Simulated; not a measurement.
## Ba4LiBi3O12 — Bi-209 nuclear quadrupole resonance

Cell: a Materials Project structure (computed, not necessarily an observed phase).

Space group Im-3m (No. 229); a = 8.6376 Å.

```csv
site,Wyckoff,site symmetry,x,y,z
Ba,8c,.-3m,0.2500,0.2500,0.2500
Li,2a,m-3m,0.0000,0.0000,0.0000
Bi,6b,4/mm.m,0.5000,0.0000,0.0000
O9,12e,4m.m,0.2611,0.0000,0.0000
O15,12d,-4m.2,0.2500,0.0000,0.5000
```

One atom of each set is listed; the run and its k-mesh use a cell of 20 atoms with edges of 7.48, 7.48, 7.48 Å.

All values are calculated (DFT, PBE, plane waves and PAW, scalar-relativistic, 420 eV cutoff, Γ-centred 4×4×4 k-points, Fermi–Dirac smearing 0.02 eV), not measured.

Bi-209: I = 9/2, Q = -516.0 mb (year-2017 value). Static lattice, zero field.

Problem. Predict the zero-field Bi-209 lines of each site.

Solution. For I = 9/2 and η = 0 the lines are |C_Q|/24 times 1, 2, 3 and 4; η shifts the lowest up most.

```
site  atoms  V_zz (10²¹ V/m²)  C_Q (MHz)     η  line frequencies (MHz)
  Bi      3             -36.6        457  0.00  19.1, 38.1, 57.2, 76.2
```

An axis of threefold or higher order runs through Bi, so V_zz lies along it and η is zero.

The largest force is 0.3 eV/Å, so the atoms aren't at the calculated equilibrium and relaxing them would move these values. Spin–orbit coupling is left out, which by the program's warning shifts gradients at and beside heavy atoms such as Bi by some per cent, and by up to a factor of two. Newer work puts Q(²⁰⁹Bi) near −420 mb, which would lower these couplings by about a fifth. With a gap of 0.2 eV on this mesh, the gradients can still move by some per cent as the k-mesh gets denser.

The run took 28 s of wall time (28 s of CPU time) and 0.74 GiB at its peak, on 1 thread of Arm Neoverse V2 (aarch64; 8 cores open to the job, memory cap 2.5 GiB, no GPU), a shared host with a load of 0.5 a core.
